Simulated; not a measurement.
From input file to script: AgI, space group I-4m2.

```yaml
crystal:
  lattice:
    - [-2.39458, 2.39458, 3.194773]
    - [2.39458, -2.39458, 3.194773]
    - [2.39458, 2.39458, -3.194773]
  atoms:
    - { symbol: Ag, position: [0.25, 0.75, 0.5] }
    - { symbol: I, position: [0.0, 0.0, 0.0] }
kpoints:
  mp_grid:
    grid: [6, 6, 6]
hamiltonian:
  xc: lda
scf:
  occupations:
    method: fixed
phonons:
  method: dfpt
```

Script `dfpt.py`:
```python
# -*- coding: utf-8 -*-
"""DFPT phonons of AgI."""

from pathlib import Path

import dft as az
import numpy as np

FUNCTIONAL = "lda"
KGRID = (6, 6, 6)

lattice = az.Lattice.of(
    (-2.39458, 2.39458, 3.194773),
    (2.39458, -2.39458, 3.194773),
    (2.39458, 2.39458, -3.194773),
)
sites = [
    ("Ag", (0.25, 0.75, 0.5)),
    ("I", (0.0, 0.0, 0.0)),
]
agi = az.Crystal(lattice=lattice)
for symbol, position in sites:
    agi = agi.atom(symbol, position)

base = (
    agi.calculation()
    .functional(FUNCTIONAL)
    .occupations(az.OccupationsMethod.FIXED)  # no smearing
    .kpoints(*KGRID)
    .phonons("dfpt")
)
out = base.run(runs_dir="runs")
ph = out.phonons

print("Gamma modes (1/cm):", " ".join(f"{w:.1f}" for w in ph.gamma_omega_inv_cm))
print("in meV:", " ".join(f"{w * 0.1239842:.2f}" for w in ph.gamma_omega_inv_cm))
```

`python dfpt.py` gives:
```text
DeckWarning: basis.ecutwfc = 420 eV, auto-derived from the records' recommended cutoffs: set by Ag (normal level)
Gamma modes (1/cm): 0.0 0.0 0.0 74.9 78.2 78.2
in meV: 0.00 0.00 0.00 9.28 9.70 9.70
```
(Warnings from the package without file and line.)

Reading the output:
- The cell isn't relaxed first, so the values belong to this volume.
- No non-analytic term is added, so at the zone centre the longitudinal optical modes of a polar crystal aren't split off.
- This cell is a computed structure, which may not be the phase found in nature.
- The structure is taken as given; imaginary modes can come from an unrelaxed or unstable start.
- Finished in 31 s on 1 thread of Arm Neoverse V2, with other jobs on the host, peak memory 0.56 GiB.

(Lines on the test bed's own set-up are left out of the output.)
